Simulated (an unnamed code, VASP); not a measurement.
# Zn14S13 (Zn_S): VASP beside the unnamed code

One calculation is typed for both programs; each brings its own data sets. How far apart do they land? The cell is taken from a series of runs on this material, whose earlier steps may have relaxed, scaled, displaced or heated it; both programs get it as it stands.

Calculated with the unnamed code; plane waves, with VASP 6.6.1 beside it; r2SCAN.

### Step 1. Starting point

The cell holds 54 atoms: 28 Zn and 26 S. Cell: a = 11.435 Å, b = 11.435 Å, c = 11.435 Å, α = 60.0°, β = 60.0°, γ = 60.0°. It derives from ZnS (ZnS (F-43m)). Nearest the centre at fractional (0.250, 0.583, 0.583): Zn6 at 0.16 Å, Zn10 at 2.29 Å, Zn16 at 2.29 Å, Zn19 at 2.49 Å, Zn18 at 2.51 Å, S53 at 3.60 Å, S38 at 3.61 Å, S32 at 3.66 Å.

As a file:

```xyz
54
Lattice="0.0000 8.0855 8.0855 8.0855 0.0000 8.0855 8.0855 8.0855 0.0000" Properties=species:S:1:pos:R:3 pbc="T T T"
Zn    8.0769    8.0902   16.1517
Zn   10.8049   10.8524   16.0746
Zn   13.3803   13.4599   16.0900
Zn    2.7549    8.1500   10.6377
Zn    5.3827   10.7776   10.7665
Zn    9.4855    6.7938    6.8780
Zn    8.0034   13.3985   10.6063
Zn   13.4078    8.1089    5.4619
Zn    8.0668    2.7470    5.4347
Zn   10.4327    5.6678    4.9828
Zn    8.0707   10.7759    2.7172
Zn    2.7500    5.3581    2.8136
Zn   13.4926    8.1365   10.7976
Zn   10.7991   10.7165    5.4621
Zn    5.4368    5.3766    5.4342
Zn    8.3586    7.7416    4.9833
Zn    5.3865    2.6956    8.0641
Zn    8.1186    5.4275    8.4348
Zn   10.6715    7.9803    8.5030
Zn    8.0814   13.4763    5.4123
Zn    2.7014    8.0961    5.3975
Zn    5.3970   10.7914    5.4584
Zn    2.6955    5.3863    8.0664
Zn    5.4575    8.1144    7.9900
Zn    8.0650   10.6893    8.0046
Zn   13.4667   13.4653   10.8026
Zn    8.0488    8.1450   10.8989
Zn   10.8272   10.8016   10.7978
S     4.0880    3.9874    4.1381
S     6.6868    6.6411    3.9181
S     9.5111    9.4599    3.9668
S     6.8447    4.1549    6.8558
S    12.0361    9.3454    6.8827
S     9.5183    4.0052    9.5267
S    12.2092    6.6777    9.5684
S    14.8358    9.4552    9.4301
S     4.0614    6.7398    6.7336
S     6.8836    9.2851    6.5834
S     9.4365   12.1121    6.7419
S     6.6964    6.8271    9.5263
S     9.3687    9.5180    9.5684
S    12.1460   12.1451    9.4300
S     9.4353    6.7449   12.1611
S    12.1488    9.4577   12.1595
S    14.8255   12.1347   12.1516
S     4.0951    9.4914    9.3098
S     6.6650   12.0598    9.2926
S     9.4339   14.8292    9.4042
S     6.6789    9.4835   12.2236
S     9.3314   12.0814   12.0032
S    12.1506   14.9059   12.0526
S     9.4300    9.4558   14.8187
S    11.9765   12.2789   14.6692
S    14.8027   14.8314   14.8272
```

### Step 2. VASP: single point, r2SCAN

With cell and atoms fixed, the geometry can't cause a difference; cores, projectors, grids and the points listed under the comparison can.

Lines of VASP's logs that name or quote its potential files are left out.

INCAR

```
SYSTEM = Zn14S13
PREC = Accurate
ENCUT = 440
EDIFF = 1E-06
NELM = 120
ISMEAR = 0
SIGMA = 0.01
LREAL = Auto
ALGO = Normal
METAGGA = R2SCAN
LASPH = .TRUE.
NBANDS = 288
LORBIT = 11
LWAVE = .FALSE.
LCHARG = .FALSE.
ISIF = 2
ISYM = 0
GGA_COMPAT = .FALSE.
EFERMI = MIDGAP
LMIXTAU = .TRUE.
KPAR = 4
```

POSCAR

```
Zn14S13
1.0
    0.0000000000      8.0854837747      8.0854837747
    8.0854837747      0.0000000000      8.0854837747
    8.0854837747      8.0854837747      0.0000000000
Zn S
28 26
Direct
    0.9996300000      0.9979900000      0.0009500000
    0.9969800000      0.9911000000      0.3452300000
    0.9999200000      0.9900700000      0.6647800000
    0.9914600000      0.3242000000      0.0165200000
    0.9994100000      0.3321800000      0.3335500000
    0.2588800000      0.5917800000      0.5813700000
    0.9895100000      0.3222600000      0.6675900000
    0.0100800000      0.6654400000      0.9928100000
    0.0071100000      0.6650500000      0.3326400000
    0.0134700000      0.6027900000      0.6875100000
    0.3353200000      0.0007400000      0.9974300000
    0.3352700000      0.0127100000      0.3274100000
    0.3365000000      0.9989300000      0.6698100000
    0.3326600000      0.3428800000      0.9927400000
    0.3323200000      0.3397700000      0.3326500000
    0.2700100000      0.3463200000      0.6874600000
    0.3322700000      0.6650800000      0.0011200000
    0.3551900000      0.6880100000      0.3160800000
    0.3594000000      0.6922400000      0.6275900000
    0.6683100000      0.0010700000      0.9984200000
    0.6673800000      0.0001700000      0.3339300000
    0.6711300000      0.0039600000      0.6635300000
    0.6652200000      0.3324200000      0.0009500000
    0.6584000000      0.3297900000      0.3451800000
    0.6572800000      0.3327200000      0.6647500000
    0.6679400000      0.6681100000      0.9974300000
    0.6799300000      0.6680300000      0.3274300000
    0.6661400000      0.6693100000      0.6697800000
    0.2496700000      0.2621200000      0.2434800000
    0.2394700000      0.2451200000      0.5818900000
    0.2421400000      0.2484700000      0.9278500000
    0.2576200000      0.5902900000      0.2562500000
    0.2592300000      0.5920100000      0.8966000000
    0.2482000000      0.9300500000      0.2471600000
    0.2496400000      0.9337600000      0.5762500000
    0.2504200000      0.9158800000      0.9189900000
    0.5820300000      0.2507700000      0.2515400000
    0.5556200000      0.2586000000      0.5927500000
    0.5823700000      0.2514600000      0.9156300000
    0.5971800000      0.5810200000      0.2471800000
    0.6009300000      0.5824700000      0.5762400000
    0.5830900000      0.5832000000      0.9190000000
    0.5856600000      0.9184000000      0.2485400000
    0.5855200000      0.9183500000      0.5841900000
    0.5850500000      0.9178400000      0.9157500000
    0.9094100000      0.2420100000      0.2644700000
    0.9082600000      0.2410400000      0.5832800000
    0.9151900000      0.2479100000      0.9188600000
    0.9293300000      0.5824600000      0.2435700000
    0.9123300000      0.5722100000      0.5818800000
    0.9157100000      0.5749400000      0.9278300000
    0.9179700000      0.9147800000      0.2515100000
    0.9258300000      0.8884300000      0.5928100000
    0.9186800000      0.9151300000      0.9156500000
```

KPOINTS

```
Points of the shifted mesh
8
Reciprocal
 0.2500000000  0.2500000000  0.2500000000 1
 0.2500000000  0.2500000000  0.7500000000 1
 0.2500000000  0.7500000000  0.2500000000 1
 0.2500000000  0.7500000000  0.7500000000 1
 0.7500000000  0.2500000000  0.2500000000 1
 0.7500000000  0.2500000000  0.7500000000 1
 0.7500000000  0.7500000000  0.2500000000 1
 0.7500000000  0.7500000000  0.7500000000 1
```

PAW data sets: Zn and S (PBE family, release 64).

Command:

```sh
$ mpirun -np 8 vasp_std
```

Numbers of over 12 decimals in the logs are rounded to 6 here.

The program printed:

```text
[banner, memory and clock lines left out]
running    8 mpi-ranks, on    1 nodes
[...]
|                                                                             |
|           W    W    AA    RRRRR   N    N  II  N    N   GGGG   !!!           |
|           W    W   A  A   R    R  NN   N  II  NN   N  G    G  !!!           |
|           W    W  A    A  R    R  N N  N  II  N N  N  G       !!!           |
|           W WW W  AAAAAA  RRRRR   N  N N  II  N  N N  G  GGG   !            |
|           WW  WW  A    A  R   R   N   NN  II  N   NN  G    G                |
|           W    W  A    A  R    R  N    N  II  N    N   GGGG   !!!           |
|                                                                             |
|     For optimal performance we recommend to set                             |
|       NCORE = 2 up to number-of-cores-per-socket                            |
|     NCORE specifies how many cores store one orbital (NPAR=cpu/NCORE).      |
|     This setting can greatly improve the performance of VASP for DFT.       |
[...]
|               ----> ADVICE to this user running VASP <----                  |
|                                                                             |
|     You enforced a specific xc type in the INCAR file but a different       |
|     [... a line on the potential file left out ...]
|     I HOPE YOU KNOW WHAT YOU ARE DOING!                                     |
|                                                                             |

 LDA part: xc-table for (None), standard interpolation
 POSCAR, INCAR and KPOINTS ok, starting setup
[...]
entering main loop
       N       E                     dE             d eps       ncg     rms          rms(c)
DAV:   1     0.437871534363E+04    0.43787E+04   -0.19749E+05  4608   0.191E+03
DAV:   2     0.366577214810E+03   -0.40121E+04   -0.38901E+04  4608   0.497E+02
DAV:   3    -0.502339837428E+03   -0.86892E+03   -0.82805E+03  4888   0.197E+02
DAV:   4    -0.585723663461E+03   -0.83384E+02   -0.82427E+02  5200   0.617E+01
[...]
DAV:  21    -0.504909919242E+03   -0.55054E-05   -0.63887E-06  4792   0.841E-03    0.584E-03
DAV:  22    -0.504909933901E+03   -0.14659E-04   -0.45175E-06  4128   0.654E-03    0.406E-03
DAV:  23    -0.504909933479E+03    0.42201E-06   -0.96953E-07  2888   0.572E-03
   1 F= -.50490993E+03 E0= -.50490993E+03  d E =0.000000E+00
```

OUTCAR, selected parts (step 2):

```text
  Total       -2.0264062     -2.0500189      6.9236977      1.7420512      1.6785744      1.6917633
  in kB       -3.0710654     -3.1068510     10.4930237      2.6401189      2.5439183      2.5639064
  external PRESSURE =       1.4383691 kB  Pullay stress =       0.0000000 kB

 POSITION                                       TOTAL-FORCE (eV/Angst)
 -----------------------------------------------------------------------------------
      8.07691      8.09017     16.15172         0.018265      0.037344      0.016559
     10.80487     10.85242     16.07459         0.019423      0.045560      0.037909
     13.38026     13.45990     16.09003         0.002819      0.006131     -0.014485
      2.75489      8.15001     10.63775         0.026574      0.017171      0.065207
      5.38275     10.77763     10.76655         0.014483      0.021519      0.029765
      9.48549      6.79383      6.87800        -0.137844     -0.129854     -0.017143
      8.00342     13.39846     10.60630         0.035072      0.039246     -0.010897
     13.40775      8.10885      5.46191         0.019202     -0.006793     -0.023308
      8.06681      2.74704      5.43474         0.012411      0.017625      0.030469
     10.43270      5.66776      4.98276         0.100616      0.102539     -0.035560
      8.07069     10.77593      2.71721         0.064103      0.043421      0.045219
      2.75003      5.35809      2.81359        -0.020251     -0.029075      0.021151
     13.49257      8.13650     10.79760         0.042132      0.074312      0.026265
     10.79913     10.71650      5.46207        -0.017822      0.017066     -0.008410
[...]
-----------------------------------------------------------------------------------
    total drift:                                0.004404      0.022766      0.003872

  FREE ENERGIE OF THE ION-ELECTRON SYSTEM (eV)
  ---------------------------------------------------
  free  energy   TOTEN  =      -504.9099334791 eV

  energy  without entropy=     -504.9099334791  energy(sigma->0) =     -504.90993348

[... 2 further parts left out ...]
```

The run ends at a pressure of 0.14 GPa, with forces up to 0.20 eV/Å.

### Step 3. The unnamed code: single point, r2SCAN

The unnamed code runs on its PAW soft_1 files.

The same cell, functional and mesh now go to the unnamed code.

input.yaml

```yaml
crystal:
  checkpoint: "../q0.relax.run"
  host: checkpoint
basis:
  ecutwfc: 500
  xc_grid: 2
hamiltonian:
  xc: r2scan
  pseudopotentials: { kind: paw, paw: { folder: soft_1 } }
kpoints:
  mp_grid: { grid: [2, 2, 2], shift: [0.5, 0.5, 0.5] }
scf:
  occupations: { method: fixed }
  max_iter: 100
output:
  forces: true
  charged_corrections:
    epsilon: 6.09
    static_epsilon: 9.21
    defect_position: [0.25, 0.583333, 0.583333]
  eigenvalues: true
  eigenstates: { localisation: true }
checkpoint:
  read: "../q0.relax.run"
  write: "../q0.semi.run"
  compress: false
  write_wavefunctions: false
  write_every: 100000
```

Command:

```sh
$ dft run input.yaml --threads 32 --pin off --max-ram 84787MiB --backend cuda --events-out ev --progress --plain --runs-dir out --max-vram 78GiB
```

The program printed:

```text
crystal.checkpoint: the structure is that of <dir>, a `relax` run, at its step 11: its result, under r2scan at a charge of 0 e; 54 atoms read, 0 with a starting moment; crystal.structure_sha256 for this input is
Engine: dft, aarch64-unknown-linux-gnu
Pseudopotentials: kind: paw
Pseudopotential: Zn, paw, valence charge 12, recommended cutoff 500 eV (meta_gga), soft_1/Zn.paw
Pseudopotential: S, paw, valence charge 6, recommended cutoff 500 eV (meta_gga), soft_1/S.paw
Functional definition: r2SCAN
  parameter k0 = 0.174
  parameter k1 = 0.065
  parameter a1 = 4.9479
  exchange = r2scan_x(k0 = k0, k1 = k1, a1 = a1)
  correlation = r2scan_c
device memory: the entry about to start is reckoned to put 14.4 GiB on a device that reports 165.1 GiB free (of which the cap on the GPU budget leaves the run 78.0 GiB)
GPU FFT provider: cuFFT
GPU libraries: cuBLAS 13.8.1, cuFFT 12.4.0, cuSOLVER 12.3.2
GPU matrix products: emulated (plane waves: as basis.precision tells), large ones in fixed point in workspaces of 1.00 GiB
Crystal: 54 atoms, lattice volume = 1057.178 Å³
Basis set: ecut = 500 eV, 26813 PW (Γ), exchange–correlation on 180×180×180 points (8 copies of the dense FFT grid, shifted against one another)
Bands: 300, of which v1, the nominal top of the filled ones, is band 246 counted from 1 (245 counted from 0)
Symmetry: 1 space group operations
Space group: P1 (ITA 1), of the structure as read, at distance tolerance 1.0e-4 Å
k-points: 4 of 8 (time reversal used)
Non-local potential: Zn, projectors of the file, l = 0: 2, l = 1: 2, l = 2: 3, l = 3: 1
Non-local potential: S, projectors of the file, l = 0: 2, l = 1: 2, l = 2: 1
PAW form: soft (Blöchl's): semilocal exchange-correlation on the pseudo side does not see the compensation charge
PAW frozen core: Zn, regenerated for the run's functional (the file was generated under x = pbe(κ = 0.804, μ = 0.219515), c = pbe(β = 0.066725))
PAW frozen core: S, regenerated for the run's functional (the file was generated under x = pbe(κ = 0.804, μ = 0.219515), c = pbe(β = 0.066725))
PAW one-centre angular grid: Zn, 590 points (default); XC on 160 Gauss nodes
PAW one-centre angular grid: S, 302 points (default); XC on 160 Gauss nodes
Initial density: read from a saved state, or passed on in memory by an earlier SCF of this step, an earlier step, the calling program or the single point that the run made first
Stability of the state it starts from, as read at its close in the unpolarized treatment: not read negative (Ritz values of 1 − χ₀K, real part plus size of imaginary part, from 1.0 to 2.2, by its mixing steps under no symmetry)
Initial wavefunctions: pseudopotential atomic-orbital guess — the wavefunctions supplied were not used: k-point sampling differs
GPU buffer pool allocated for 729000 grid points (all kernels)
GPU transforms: local potential and band sums: pruned to the plane-wave sphere, on 90×90×90
Functional: x = r2scan, c = r2scan; τ floored in thin density (d = 2e-4 eV/Å³)
iter 1 solved again at ethr=2.23e-5 eV; its pass at ethr=3.10e-3 eV (dr2=1.10e-1 eV) is discarded
SCF iter   1: F=—  HF=-116717.777514 eV  |Δ(HF+E_count)|=         —  Δρ=2.33e-3  dr2=1.12e-1  dr2_τ=2.69e-3  Hψ=6975
preconditioner: auto → Resta (q_TF=auto, 2.402 Å⁻¹)  ε∞=6.1  [insulator: Δε(μ)=0.950 eV  Ē_g=11.228 eV  n_scr=258 (ndim 8)  ℏωp=25.3 eV  f_vac=0.026  ε∞_Penn≈6.1]
SCF iter   2: F=—  HF=-116717.757845 eV  |Δ(HF+E_count)|=   1.97e-2  Δρ=1.24e-3  dr2=2.90e-2  dr2_τ=2.26e-4  Hψ=1172
SCF iter   3: F=—  HF=-116717.756557 eV  |Δ(HF+E_count)|=   1.29e-3  Δρ=3.47e-4  dr2=1.32e-3  dr2_τ=6.88e-5  Hψ=2005
SCF iter   4: F=—  HF=-116717.755516 eV  |Δ(HF+E_count)|=   1.04e-3  Δρ=3.10e-4  dr2=6.98e-4  dr2_τ=8.51e-6  Hψ=1897
SCF iter   5: F=—  HF=-116717.755711 eV  |Δ(HF+E_count)|=   1.95e-4  Δρ=1.26e-4  dr2=1.54e-4  dr2_τ=9.54e-6  Hψ=1897
SCF iter   6: F=—  HF=-116717.755377 eV  |Δ(HF+E_count)|=   3.34e-4  Δρ=3.40e-5  dr2=1.10e-5  dr2_τ=1.51e-7  Hψ=1889
SCF iter   7: F=—  HF=-116717.756369 eV  |Δ(HF+E_count)|=   9.92e-4  Δρ=1.60e-5  dr2=1.76e-6  dr2_τ=4.15e-8  Hψ=2177
SCF iter   8: F=—  HF=-116717.756369 eV  |Δ(HF+E_count)|=   4.18e-7  Δρ=8.47e-6  dr2=4.40e-7  dr2_τ=5.87e-9  Hψ=1889
SCF iter   9: F=-116717.756369 eV  HF=-116717.756369 eV  |Δ(HF+E_count)|=   1.48e-7  Δρ=2.06e-6  dr2=4.51e-8  dr2_τ=7.80e-10  Hψ=9768
SCF 1 converged in 9 iterations: F = -116717.756369 eV  dr2 = 4.51e-8
  greatest PAW one-centre occupation: 0.984 electrons in one spin orbital (limit 2), on the Zn atom at site 16 (counted from 0), in its partial waves of l = 2
SCF converged after 9 iterations
Free energy (F): -116717.756369 eV
Harris-Foulkes:  -116717.756369 eV  (|F-HF|=3.94e-9)
Internal energy: -116717.756369 eV  (E = F + TS)
E sigma→0 (E₀):  -116717.756369 eV
Fermi energy:    6.913830 eV
--- Per-component energies (eV) ---
  E_band       = -32.955258
  E_kinetic    = 6839.996003
  E_local      = -63386.343419  (includes V_loc(G=0)·N_el)
  E_nonlocal   = 24022.042083
  E_hartree    = 24264.197917
  E_xc         = -4139.916890
  E_vxc        = -3752.511921  (∫ρ·V_xc dr)
  E_paw        = -69692.270930  (= ΣΔE_a)
  E_vpaw       = -12467.554351  (= ΣTr[D̂ρ^β])
  E_aug_tail   = 0.002012  (compensation charges beyond the density's cutoff)
  E_vtau       = 183.020050  (kinetic-family band-sum trace: ∫τ·v_τ [+ j·A + Jᵃ·Aᵃ] dr)
  E_ewald      = -34617.495936
  E_core_change = -7.967207  (= ΣΔE_core)
  E_smearing   = -0.000000  (= −TS)
  E_closure    = -0.000000  (closes the sum)
  Σ components = -116717.756369   (vs F -116717.756369, Δ=0.00e0)
--- Forces (eV/Å), atoms counted from 1 ---
  atom   1  Zn     0.02965842     0.02698177     0.02663976
  atom   2  S     -0.02724131    -0.01575321    -0.04013675
  atom   3  Zn     0.02524114     0.05420700     0.03777480
  atom   4  S      0.01621669    -0.01620166     0.03700847
  atom   5  Zn     0.01474098     0.00106455    -0.01973517
  atom   6  S     -0.02853395    -0.04305927    -0.05414946
  [... 48 more lines of this table ...]
  max |Σ_I F_I| component: 3.20e-4 eV/Å
--- Band table (eV) ---
  k-point 0: bands = ["-8.0736", "-7.7017", "-7.5315", "-7.4862", "-7.4746", "-7.4037", "-7.3861", "-7.3563", "-7.3363", "-7.3201", "-7.2633", "-7.1984", "-7.0831", "-7.0678", "-7.0571", "-7.0427", "-
  k-point 1: bands = ["-7.9489", "-7.8186", "-7.6451", "-7.6075", "-7.5426", "-7.3868", "-7.3309", "-7.2814", "-7.2455", "-7.2035", "-7.1700", "-7.1595", "-7.1475", "-7.1203", "-7.0695", "-7.0664", "-
  k-point 2: bands = ["-7.9346", "-7.8250", "-7.6780", "-7.5945", "-7.5488", "-7.3806", "-7.2998", "-7.2787", "-7.2520", "-7.2069", "-7.1967", "-7.1722", "-7.1391", "-7.0846", "-7.0765", "-7.0603", "-
  k-point 3: bands = ["-7.9346", "-7.8250", "-7.6780", "-7.5944", "-7.5488", "-7.3806", "-7.2997", "-7.2789", "-7.2520", "-7.2068", "-7.1966", "-7.1721", "-7.1391", "-7.0847", "-7.0765", "-7.0603", "-
```

The job ended after 3.7 s (1 × NVIDIA GB200 (shared by up to 2 runs) with 32 threads of Arm Neoverse V2, shared host; peak memory 2 GiB).

### Step 4. Comparison

Known differences besides the potentials themselves: VASP keeps PBE cores, the unnamed code makes them for the functional; fixed occupations in the unnamed code, narrow Gaussian smearing in VASP; the cutoff is 500 eV in the unnamed code and 440 eV in VASP (PREC = Accurate, projectors in real space). Total energies have different zeros and are not compared.

Compared:

```csv
quantity,unnamed code,VASP,difference
gap on the k mesh (eV),0.970,0.970,0.000
```

Forces on 8 of the 54 atoms, those with the largest forces and the largest differences (eV/Å; atoms numbered as in POSCAR):

```csv
atom,"unnamed code x, y, z","VASP x, y, z"
Zn6,"-0.132, -0.131, -0.029","-0.138, -0.130, -0.017"
Zn10,"0.080, 0.090, -0.036","0.101, 0.103, -0.036"
Zn16,"0.092, 0.083, -0.037","0.101, 0.106, -0.044"
Zn18,"0.086, 0.083, 0.050","0.083, 0.081, 0.059"
Zn19,"0.103, 0.103, 0.124","0.123, 0.102, 0.126"
Zn28,"0.070, 0.044, 0.039","0.086, 0.030, 0.028"
S35,"-0.083, -0.014, -0.110","-0.077, -0.018, -0.105"
S41,"-0.014, -0.081, -0.112","-0.017, -0.078, -0.109"
```

The forces differ by 6.2 meV/Å r.m.s., which is 13.5 % of the r.m.s. force of 0.046 eV/Å (both taken over all components). A gap on the mesh is an upper bound, since the band edges may lie between its points.

### Step 5. Outcome

| Item | Value |
| --- | --- |
| r.m.s. force difference (single point, r2SCAN) | 6.2 meV/Å |

In words: The r.m.s. force difference is 6.2 meV/Å (single point, r2SCAN), within the 12 meV/Å picked in this series as the mark of a large difference. Such differences can come from data sets, numerical settings and the points named under the comparisons, not from the functional's error against experiment.

[Lines on the potential files, build, host, timing and source positions are cut from VASP's logs without a mark.]

[Logs are printed without paths, hosts, clocks, repeated set-up lines and the standing remarks that a program may print on its own settings, such as how far it seeks lower states.]

[Hosts, paths, dates, database ids (printed as entryN), source tags and the programs' standing remarks are cut or masked in the printed files.]

[VASP runs that did not converge can be left out without a line of their own.]
